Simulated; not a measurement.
**LaMg: a relaxation**

The task is a relaxation on LaMg. The structure is shown as the input types it.

Computed with an electronic-structure code (DFT, PBEsol, PAW with the program's default frozen-core files, scalar-relativistic; relaxation of cell and atoms, unless a step's input says otherwise).

**1. The starting structure**

It takes space group Pm-3m (No. 221, cubic). The conventional cell has a = 3.965 Å, b = 3.965 Å, c = 3.965 Å, α = 90.00°, β = 90.00°, γ = 90.00°. La (site symmetry m-3m) is surrounded by 8 Mg at 3.43 Å. Mg (site symmetry m-3m) is surrounded by 8 La at 3.43 Å.

As a file:

```cif
data_structure
_symmetry_space_group_name_H-M 'Pm-3m'
_symmetry_Int_Tables_number 221
_cell_length_a 3.9650
_cell_length_b 3.9650
_cell_length_c 3.9650
_cell_angle_alpha 90.000
_cell_angle_beta 90.000
_cell_angle_gamma 90.000
_cell_volume 62.33
loop_
_atom_site_label
_atom_site_type_symbol
_atom_site_symmetry_multiplicity
_atom_site_Wyckoff_symbol
_atom_site_fract_x
_atom_site_fract_y
_atom_site_fract_z
_atom_site_occupancy
La1 La 1 b 0.50000 0.50000 0.50000 1
Mg1 Mg 1 a 0.00000 0.00000 0.00000 1
```

**2. The calculation**

Input file input.yaml:

```yaml
crystal:
  lattice:
    - [3.965, 0.0, 0.0]
    - [0.0, 3.965, 0.0]
    - [0.0, 0.0, 3.965]
  atoms:
    - { symbol: La, position: [0.5, 0.5, 0.5] }
    - { symbol: Mg, position: [0.0, 0.0, 0.0] }
kpoints:
  mp_grid: { grid: [10, 10, 10] }
scf:
  occupations: { method: fermi_dirac, width: 0.1 }
  conv_thr: 400
  max_iter: 75
hamiltonian:
  xc: pbesol
  pseudopotentials: { kind: paw }
relax:
  f_tol: 0.002
  max_steps: 80
  cell: {}
output:
  forces: true
  stress: true
```

On the command line:

```sh
dft run input.yaml --threads 1 --pin off --max-ram 3072MiB --backend cpu --events-out ev --progress --plain --runs-dir out
```

Output:

```text
Error: YAML parse error: error: line 13 column 3: unknown field `conv_thr`, expected one of max_iter, algorithm, n_extra_bands, self_checks, convergence, lower_state_search, omitted_lower_state_checks, lower_solution_reach, mixing, occupations, eigensolver, initial_density, exx
  --> <input>:13:3
   |
11 | scf:
12 |   occupations: { method: fermi_dirac, width: 0.1 }
13 |   conv_thr: 400
   |   ^ unknown field `conv_thr`, expected one of max_iter, algorithm, n_extra_bands, self_checks, convergence, lower_state_search, omitted_lower_state_checks, lower_solution_reach, mixing, occupations, eigensolver, initial_density, exx
14 |   max_iter: 75
15 | hamiltonian:
   |
```

Wall time 0.02 s (1 thread of Arm Neoverse V1, shared host); peak memory 0.022 GiB.

**3. Reading the log**

The program refused the input before any cycle. The line that matters: «line 13 column 3: unknown field `conv_thr`, expected one of max_iter, algorithm, n_extra_bands, self_checks, convergence, ...»

The suspect setting: scf.conv_thr is 400. A setting was typed under another program's name, or in the wrong section.

Remedy: delete scf.conv_thr.

**4. Second try**

Other changes include scf.max_iter.

Edit input.yaml of step 2 so:

```diff
@@ -12,4 +12,2 @@
   occupations: { method: fermi_dirac, width: 0.1 }
-  conv_thr: 400
-  max_iter: 75
 hamiltonian:
```

On the command line:

```sh
dft run input.yaml --threads 1 --pin off --max-ram 3072MiB --backend cpu --events-out ev --progress --plain --runs-dir out
```

From the output:

```text
[...]
Basis set: ecut = 420 eV, 1213 PW (Γ), exchange–correlation on 54×54×54 points (8 copies of the dense FFT grid, shifted against one another)
[...]
k-points: 56 of 1000
[...]
SCF iter   1: F=—  HF=-8073.537688 eV  |F-HF|=—  |Δ(HF+E_count)|=         —  Δρ=2.09e-3  dr2=1.40e-3  ethr=1.77e-3  ⟨swp⟩=3.8  Hψ=3630  notcnv=0
preconditioner: auto → Kerker (q_TF=auto, 2.276 Å⁻¹)  [metal: Δε(μ)=0.113 eV  Ē_g=2.762 eV  σ=0.100 eV  W_gap=0.27  n_scr=18 (ndim 8)  ℏωp=10.5 eV  f_vac=0.000  D(μ)=2.02/eV (n_scr^D=18)]
SCF iter   2: F=—  HF=-8073.536874 eV  |F-HF|=—  |Δ(HF+E_count)|=   8.14e-4  Δρ=9.87e-4  dr2=3.30e-4  ethr=6.67e-6  ⟨swp⟩=2.1  Hψ=1903  notcnv=0
[...]
relax step   1: F+E_penalty+E_count = -8073.53694412 eV  Δ(F+E_penalty+E_count) = +0.000e0 eV  max|allowed force component| = 5.588e-30 eV/Å  Δτ_max = 0.0000 Å  P = -1.365 GPa  Ω = 62.335 Å³  (6 SCF iters, dr2 threshold 1.00e-7 eV, accepted)
[...]
Basis set: ecut = 420 eV, 1189 PW (Γ), exchange–correlation on 54×54×54 points (8 copies of the dense FFT grid, shifted against one another)
[...]
relax step   2: F+E_penalty+E_count = -8073.54756619 eV  Δ(F+E_penalty+E_count) = -1.062e-2 eV  max|allowed force component| = 5.785e-30 eV/Å  Δτ_max = 0.0000 Å  P = -0.250 GPa  Ω = 60.270 Å³  energy of the carried Pulay correction = +3.109e-5 eV  (5 SCF iters
[...]
relax step   3: F+E_penalty+E_count = -8073.54790231 eV  Δ(F+E_penalty+E_count) = -3.361e-4 eV  max|allowed force component| = 4.142e-30 eV/Å  Δτ_max = 0.0000 Å  P = +0.013 GPa  Ω = 59.827 Å³  energy of the carried Pulay correction = +3.790e-5 eV  (4 SCF iters
[...]
SCF iter   3: F=—  HF=-8073.547866 eV  |F-HF|=—  |Δ(HF+E_count)|=   3.78e-9  Δρ=1.16e-6  dr2=1.40e-9  ethr=5.09e-11  ⟨swp⟩=2.9  Hψ=1475  notcnv=0
SCF iter   4: F=-8073.547866 eV  HF=-8073.547866 eV  |F-HF|=7.28e-12  |Δ(HF+E_count)|=  5.55e-10  Δρ=2.30e-7  dr2=1.39e-11  ethr=1.00e-12  ⟨swp⟩=5.2  Hψ=4524  notcnv=0
[...]
relax step   4: F+E_penalty+E_count = -8073.54786618 eV  Δ(F+E_penalty+E_count) = +3.612e-5 eV  max|allowed force component| = 3.681e-30 eV/Å  Δτ_max = 0.0000 Å  P = +0.013 GPa  Ω = 59.827 Å³  stress off target by 1.33e-2 GPa  SCF on the basis re-selected at t
[...]
SCF converged after 4 iterations
Free energy (F): -8073.547866 eV
[...]
E sigma→0 (E₀):  -8073.516392 eV
[...]
Fermi energy:    8.780787 eV
[...]
  P = ⅓ Tr σ = 0.0133 GPa (0.133 kbar)
--- Relaxed structure (3 steps of the walk, 3 accepted, 1 SCFs on fresh bases) ---
[...]
```

Run time: 11 s. Hardware: 1 thread of Arm Neoverse V1, shared host; peak memory 0.35 GiB.

**5. Outcome**

| quantity | value |
| --- | --- |
| first try | refused |
| cause | a key that the program doesn't have there |
| second try | converged |
| energy (zero set by the potentials) | -8073.5479 eV |
| pressure | 0.01 GPa |
| gap on the mesh | none (metal on this mesh) |
| largest force | 0.000 eV/Å |

With the input mended the run converges.
